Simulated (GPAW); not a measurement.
# HgS (Fm-3m) in GPAW: further runs

The runs below take HgS through single point, with PBE.

Everything below comes from runs of GPAW 26.7.0. Logs are shortened: lines on timing, memory, paths and dates and some standing lists are left out, and cuts for length are marked. The log counts tension as positive stress, the text compression.

### 1 The crystal as given

The structure is cubic, space group Fm-3m (No. 225). The conventional cell has a = 5.582 Å, b = 5.582 Å, c = 5.582 Å, α = 90.00°, β = 90.00°, γ = 90.00°. Around Hg (site symmetry m-3m) lie 6 S at 2.79 Å. S (site symmetry m-3m) has 6 Hg at 2.79 Å as nearest neighbours.

Measurements of this composition are mostly on another form, of space group No. 152.

### 2 Single point, PBE

File run.py:

```python
from ase import Atoms
from ase.dft.bandgap import bandgap
from ase.io import write
from ase.units import Bohr, GPa
from gpaw import GPAW, PW
from gpaw.elf import elf_from_dft_calculation

atoms = Atoms(['Hg', 'S'],
              cell=[[0.0, 2.790765, 2.790765],
                    [2.790765, 0.0, 2.790765],
                    [2.790765, 2.790765, 0.0]],
              scaled_positions=[[0.0, 0.0, 0.0],
                                [0.5, 0.5, 0.5]],
              pbc=True)

calc = GPAW(mode=PW(600),
            xc='PBE',
            kpts={'size': (8, 8, 8), 'gamma': True},
            occupations={'name': 'methfessel-paxton', 'order': 0, 'width': 0.017},
            nbands=18,
            convergence={'density': 1e-05, 'energy': 1e-05},
            maxiter=150,
            txt='gpaw.txt')
atoms.calc = calc
energy = atoms.get_potential_energy()
forces = atoms.get_forces()
stress = atoms.get_stress()
calc.write('gs.gpw')
write('result.traj', atoms)
print(f'Energy: {energy:.6f} eV')
print('Forces (eV/A):')
print(forces.round(4))
print('Stress (GPa):', (stress / GPa).round(3))
print('Fermi level:', round(calc.get_fermi_level(), 4), 'eV')
print(f'Gap: {bandgap(calc)[0]:.4f} eV, direct: {bandgap(calc, direct=True)[0]:.4f} eV')

# fields on the real-space grid
write('density.cube', atoms, data=calc.get_pseudo_density() * Bohr**3)
write('potential.cube', atoms, data=calc.get_electrostatic_potential())
write('elf.cube', atoms, data=elf_from_dft_calculation(calc).data)
```

Potentials or basis: GPAW PAW data sets (gpaw-data 1.2.1), pw.

Command:

```bash
$ OMP_NUM_THREADS=1 python run.py
```

gpaw.txt:

```text
__  _  _
 | _ |_)|_||  |
 |__||  | ||/\| - 26.7.0

Input parameters:
  mode=PW(ecut=600.0),
  convergence={'density': 1e-05, 'energy': 1e-05},
  kpts=MonkhorstPack(size=(8, 8, 8), gamma=True),
  maxiter=150,
  nbands=18,
  occupations=Occupations(name='methfessel-paxton', order=0, width=0.017),
  xc=XC(name='PBE')

Diagonalizing LCAO Hamiltonian
Converting LCAO to pw mode

                S

       Hg

Atoms  # Å, Bohr magnetons
|   | symbol |        x |        y |        z |    initial magnetic moments |
|---|--------|----------|----------|----------|-----------------------------|
| 0 |     Hg | 0.000000 | 0.000000 | 0.000000 | ( 0.0000,  0.0000,  0.0000) |
| 1 |      S | 2.790765 | 2.790765 | 2.790765 | ( 0.0000,  0.0000,  0.0000) |

Unit cell  # Å
| periodic |        x |        y |        z |  lengths |    angles |
|----------|----------|----------|----------|----------|-----------|
|      yes | 0.000000 | 2.790765 | 2.790765 | 3.946738 | 60.000000 |
|      yes | 2.790765 | 0.000000 | 2.790765 | 3.946738 | 60.000000 |
|      yes | 2.790765 | 2.790765 | 0.000000 | 3.946738 | 60.000000 |

Number of symmetries: 48
Symmetry operations  # r_c * U_cc + t_c -> r_c
|    | kind |            matrix            |
|----|------|------------------------------|
|  0 |  σ   |  1, 0, 0,  1, 0,-1,  1,-1, 0 |
|  1 |  C2  |  1, 0, 0,  1,-1, 0,  1, 0,-1 |
|  2 |  E   |  1, 0, 0,  0, 1, 0,  0, 0, 1 |
|  3 |  σ   |  1, 0, 0,  0, 0, 1,  0, 1, 0 |
|  4 |  C4  |  1, 0,-1,  1, 0, 0,  1,-1, 0 |
|  5 |  S6  |  1, 0,-1,  1,-1, 0,  1, 0, 0 |
|  6 |  σ   |  1, 0,-1,  0, 1,-1,  0, 0,-1 |
|  7 |  C3  |  1, 0,-1,  0, 0,-1,  0, 1,-1 |
|  8 |  S6  |  1,-1, 0,  1, 0, 0,  1, 0,-1 |
|  9 |  C4  |  1,-1, 0,  1, 0,-1,  1, 0, 0 |
| 10 |  C3  |  1,-1, 0,  0,-1, 1,  0,-1, 0 |
| 11 |  σ   |  1,-1, 0,  0,-1, 0,  0,-1, 1 |
| 12 |  σ   |  0, 1, 0,  1, 0, 0,  0, 0, 1 |
| 13 |  C4  |  0, 1, 0,  0, 1,-1, -1, 1, 0 |
| 14 |  C3  |  0, 1, 0,  0, 0, 1,  1, 0, 0 |
| 15 |  S6  |  0, 1, 0, -1, 1, 0,  0, 1,-1 |
| 16 |  C2  |  0, 1,-1,  1, 0,-1,  0, 0,-1 |
| 17 |  σ   |  0, 1,-1,  0, 1, 0, -1, 1, 0 |
| 18 |  S4  |  0, 1,-1,  0, 0,-1,  1, 0,-1 |
| 19 |  C4  |  0, 1,-1, -1, 1, 0,  0, 1, 0 |
| 20 |  C3  |  0, 0, 1,  1, 0, 0,  0, 1, 0 |
| 21 |  σ   |  0, 0, 1,  0, 1, 0,  1, 0, 0 |
| 22 |  S6  |  0, 0, 1,  0,-1, 1, -1, 0, 1 |
| 23 |  C4  |  0, 0, 1, -1, 0, 1,  0,-1, 1 |
| 24 |  S4  |  0, 0,-1,  1, 0,-1,  0, 1,-1 |
| 25 |  C3  |  0, 0,-1,  0, 1,-1,  1, 0,-1 |
| 26 |  C2  |  0, 0,-1,  0,-1, 0, -1, 0, 0 |
| 27 |  S6  |  0, 0,-1, -1, 0, 0,  0,-1, 0 |
| 28 |  S4  |  0,-1, 1,  1,-1, 0,  0,-1, 0 |
| 29 |  C4  |  0,-1, 1,  0, 0, 1, -1, 0, 1 |
| 30 |  C2  |  0,-1, 1,  0,-1, 0,  1,-1, 0 |
| 31 |  σ   |  0,-1, 1, -1, 0, 1,  0, 0, 1 |
| 32 |  C3  |  0,-1, 0,  1,-1, 0,  0,-1, 1 |
| 33 |  S6  |  0,-1, 0,  0, 0,-1, -1, 0, 0 |
| 34 |  S4  |  0,-1, 0,  0,-1, 1,  1,-1, 0 |
| 35 |  C2  |  0,-1, 0, -1, 0, 0,  0, 0,-1 |
| 36 |  C2  | -1, 1, 0,  0, 1, 0,  0, 1,-1 |
| 37 |  S6  | -1, 1, 0,  0, 1,-1,  0, 1, 0 |
| 38 |  S4  | -1, 1, 0, -1, 0, 1, -1, 0, 0 |
| 39 |  C3  | -1, 1, 0, -1, 0, 0, -1, 0, 1 |
| 40 |  S6  | -1, 0, 1,  0, 0, 1,  0,-1, 1 |
| 41 |  C2  | -1, 0, 1,  0,-1, 1,  0, 0, 1 |
| 42 |  C3  | -1, 0, 1, -1, 1, 0, -1, 0, 0 |
| 43 |  S4  | -1, 0, 1, -1, 0, 0, -1, 1, 0 |
| 44 |  C2  | -1, 0, 0,  0, 0,-1,  0,-1, 0 |
| 45 |  i   | -1, 0, 0,  0,-1, 0,  0, 0,-1 |
| 46 |  σ   | -1, 0, 0, -1, 1, 0, -1, 0, 1 |
| 47 |  C2  | -1, 0, 0, -1, 0, 1, -1, 1, 0 |

BZ-sampling:
  Number of BZ points: 512
  Number of IBZ points: 29

  Monkhorst-Pack size: [8, 8, 8]
  Monkhorst-Pack shift: [0.0625, 0.0625, 0.0625]

K-points  # in reciprocal-cell coordinates
|     |                                coordinates |     weight |
|-----|--------------------------------------------|------------|
|   0 | (  0.00000000,   0.00000000,   0.00000000) | 0.00195312 |
|   1 | (  0.12500000,   0.12500000,   0.00000000) | 0.01171875 |
|   2 | (  0.12500000,   0.12500000,   0.12500000) | 0.01562500 |
|   3 | (  0.25000000,   0.12500000,   0.12500000) | 0.02343750 |
|   4 | (  0.25000000,   0.25000000,   0.00000000) | 0.01171875 |
|   5 | (  0.25000000,   0.25000000,   0.12500000) | 0.04687500 |
|   6 | (  0.25000000,   0.25000000,   0.25000000) | 0.01562500 |
|   7 | (  0.37500000,   0.25000000,  -0.37500000) | 0.04687500 |
|   8 | (  0.37500000,   0.25000000,   0.12500000) | 0.04687500 |
|   9 | (  0.37500000,   0.25000000,   0.25000000) | 0.04687500 |
| ... |                                            |            |
|  28 | (  0.50000000,   0.50000000,   0.50000000) | 0.00781250 |

Plane wave coefficients: 1475
Cutoff: 600.0 eV

Spin-components: 1 (collinear spins)
Bands:           18
Projectors:      11
Spin-degeneracy: 2
Datatype:        complex128

Parallelization:
  kpt:    1
  domain: 1
  band:   1

Density:
  Valence electrons: 24.0
  Components: 1
  Grid points: [24 24 24]
  Charge: 0.0  # |e|

Potential:
  Grid points: [24 24 24]

species:
  Hg:
    name:    Mercury
    Z:       80.0
    valence: 18
    core:    62
    charge:  0.0  # [|e|]
    compensation charges:
      type: gauss
      rc: 0.41  # [Å]
      lmax: 2
    cutoffs:
      filter: 2.17  # [Å]
      core: 2.06  # [Å]
    projectors
    | kind |    occ | energy [eV] | rcut [Å] |
    |------|--------|-------------|----------|
    |   6s |  2.000 |      -6.783 |    1.307 |
    |   5p |  6.000 |     -66.572 |    1.291 |
    |   6p |  0.000 |      -1.056 |    1.291 |
    |   5d | 10.000 |      -9.891 |    1.302 |
    |    s |        |      20.429 |    1.307 |
    |    d |        |      17.320 |    1.302 |

    Using partial waves for Hg as LCAO basis

  S:
    name:    Sulfur
    Z:       16.0
    valence: 6
    core:    10
    charge:  0.0  # [|e|]
    compensation charges:
      type: gauss
      rc: 0.24  # [Å]
      lmax: 2
    cutoffs:
      filter: 1.77  # [Å]
      core: 1.66  # [Å]
    projectors
    | kind |    occ | energy [eV] | rcut [Å] |
    |------|--------|-------------|----------|
    |   3s |  2.000 |     -17.254 |    0.974 |
    |   3p |  4.000 |      -7.008 |    0.979 |
    |    s |        |       9.957 |    0.974 |
    |    p |        |      20.203 |    0.979 |
    |    d |        |       0.000 |    0.900 |

    Using partial waves for S as LCAO basis

Reference energy: -544013.398625  # eV

eigensolver:
  PPCG
  Converge bands: occupied
  niter=2

density mixing:
  MSR1-Mixer
  Pratt-step length: 0.05
  Maximum mixing coefficient: 0.75
  Old densities: 10
  SVD Regularization: 0.005
  Good broyden scale: 1.0
  Trust region scale: 1.0
  Backstep threshold: 4.0
  History deletion threshold: 6.0
  Fourier metric: weight=20.0, sigma=0.015

occupation numbers:
  Methfessel-Paxton:
    width: 0.0170  # eV
    order: 0

poisson solver:
  ecut: 4800.0  # eV

xc functional:
  name: PBE with 2 nearest neighbor stencil

convergence criteria:
- Maximum integral of absolute [dens]ity change: 1e-05 electrons / valence electron
- Maximum [total energy] change in last 3 cyles: 1e-05 eV / valence electron
- Maximum integral of absolute [eigenst]ate change: 4e-08 eV^2 / valence electron
maximum number of iterations: 150

SCF iterations
|iter     | |      energy | eigst |  dens |
|---------|-|-------------|-------|-------|
|iter:   1| |   -5.345082 | -0.18 |       |
|iter:   2| |   -5.241435 | -2.13 | -1.26 |
|iter:   3| |   -4.998126 | -1.92 | -1.32 |
|iter:   4| |   -5.012953 | -2.64 | -1.74 |
|iter:   5| |   -5.021561 | -3.06 | -2.12 |
|iter:   6| |   -5.022278 | -4.23 | -3.01 |
|iter:   7| |   -5.022348 | -5.21 | -3.74 |
|iter:   8| |   -5.022352c| -6.31 | -4.21 |
|iter:   9| |   -5.022352c| -8.05c| -5.12c|

Converged in 9 steps
Energy contributions relative to reference atoms: (reference = -544013.398625)

Energy contributions:
  Kinetic:          26.969301
  Coulomb:         -22.137133
  Zero:             -2.105525
  External:          0.000000
  Xc:               -7.748903
  Entropy:          -0.000183
  Spinorbit:         0.000000
  ----------------------------
  Free energy:      -5.022443
  Extrapolated:     -5.022352

dipole moment: (-19.090649, -19.090649, -19.090649)  # |e|*Ang

Fermi level: 5.695
Eigenvalues  # (at kpt = [0.000, 0.000, 0.000])
| band index |      eig [eV] | occ [0-2] |
|------------|---------------|-----------|
|          0 |       -56.937 |     2.000 |
|        ... |               |           |
|          5 |        -0.566 |     2.000 |
|          6 |        -0.566 |     2.000 |
|          7 |        -0.561 |     2.000 |
|          8 |        -0.561 |     2.000 |
|          9 |         4.495 |     2.000 |
|         10 |         4.495 |     2.000 |
|         11 |         4.495 |     2.000 |
|         12 |         4.960 |     2.000 |
|         13 |        15.255 |     0.000 |
|         14 |        15.255 |     0.000 |
|         15 |        15.255 |     0.000 |
|         16 |        16.690 |     0.000 |
|         17 |        16.690 |     0.000 |

No gap
No difference between direct/indirect transitions

Forces  # eV/Ang
|       x |       y |       z |
|---------|---------|---------|
| 0.00000 | 0.00000 | 0.00000 |  # Hg   0
| 0.00000 | 0.00000 | 0.00000 |  # S    1

Stress tensor  # eV/Ang^3
|        x |         y |         z |
|----------|-----------|-----------|
| 0.001791 |  0.000000 |  0.000000 |
| 0.000000 |  0.001791 | -0.000000 |
| 0.000000 | -0.000000 |  0.001791 |

# Writing to gs.gpw (mode='')
```

It took 14 s on 1 thread of Arm Neoverse V2, shared host; peak memory 0.16 GiB.

Results:

* Free energy: -5.0224 eV
* Pressure: -0.3 GPa
* Band gap on the k mesh: none (metal or under the smearing width)

Spin-orbit coupling is left out, which matters for the levels of Hg.

### 3 Single point, PBE

run.py: that of step 2 with these lines changed.

```diff
@@ -3,5 +3,4 @@
 from ase.io import write
-from ase.units import Bohr, GPa
+from ase.units import GPa
 from gpaw import GPAW, PW
-from gpaw.elf import elf_from_dft_calculation
 
@@ -18,3 +17,3 @@
             kpts={'size': (8, 8, 8), 'gamma': True},
-            occupations={'name': 'methfessel-paxton', 'order': 0, 'width': 0.017},
+            occupations={'name': 'methfessel-paxton', 'order': 0, 'width': 0.018000000000000002},
             nbands=18,
@@ -35,6 +34 @@
 print(f'Gap: {bandgap(calc)[0]:.4f} eV, direct: {bandgap(calc, direct=True)[0]:.4f} eV')
-
-# fields on the real-space grid
-write('density.cube', atoms, data=calc.get_pseudo_density() * Bohr**3)
-write('potential.cube', atoms, data=calc.get_electrostatic_potential())
-write('elf.cube', atoms, data=elf_from_dft_calculation(calc).data)
```

Potentials or basis: GPAW PAW data sets (gpaw-data 1.2.1), pw.

Command:

```bash
$ OMP_NUM_THREADS=1 python run.py
```

It took 14 s on 1 thread of Arm Neoverse V2, shared host; peak memory 0.16 GiB.

Results (log left out):

```
Free energy            : -5.0225 eV
Pressure               : -0.3 GPa
Band gap on the k mesh : none (metal or under the smearing width)
```

Levels at points of the mesh, in eV from the Fermi level:
| k point | band 10 | band 11 | band 12 | band 13 | band 14 |
| --- | --- | --- | --- | --- | --- |
| (0.00, 0.00, 0.00) | -1.20 | -1.20 | -1.20 | -0.74 | 9.56 |
| (0.50, 0.50, 0.00) | -4.29 | -2.42 | -2.42 | -1.44 | 6.71 |
| (0.50, 0.50, 0.50) | -4.82 | 0.13 | 0.13 | 3.20 | 4.90 |

### 4 The reference run

An earlier run on the cell as given: functional PBE; potentials or basis GPAW PAW data sets (gpaw-data 1.2.1); cutoff 600 eV; basis pw; k mesh 8 × 8 × 8; occupations fermi-dirac, width 0.05 eV; no spin polarisation.

- Pressure: -0.2 GPa
- Band gap on the k mesh: none (metal or under the smearing width)

### 5 Summary

```csv
smearing,gap on the mesh (eV),pressure (GPa)
gaussian 0.017 eV,none,-0.3
gaussian 0.018 eV,none,-0.3
fermi-dirac 0.05 eV,none,-0.2
```

Alike in all rows: task single point; level PBE; potentials or basis GPAW PAW data sets (gpaw-data 1.2.1), pw; no spin polarisation; cell as given; k mesh 8 × 8 × 8; cutoff (eV) 600.

Every run on the cell as given and a fine mesh finds a metal.

Absolute energies hang on the potentials; compare differences alone.
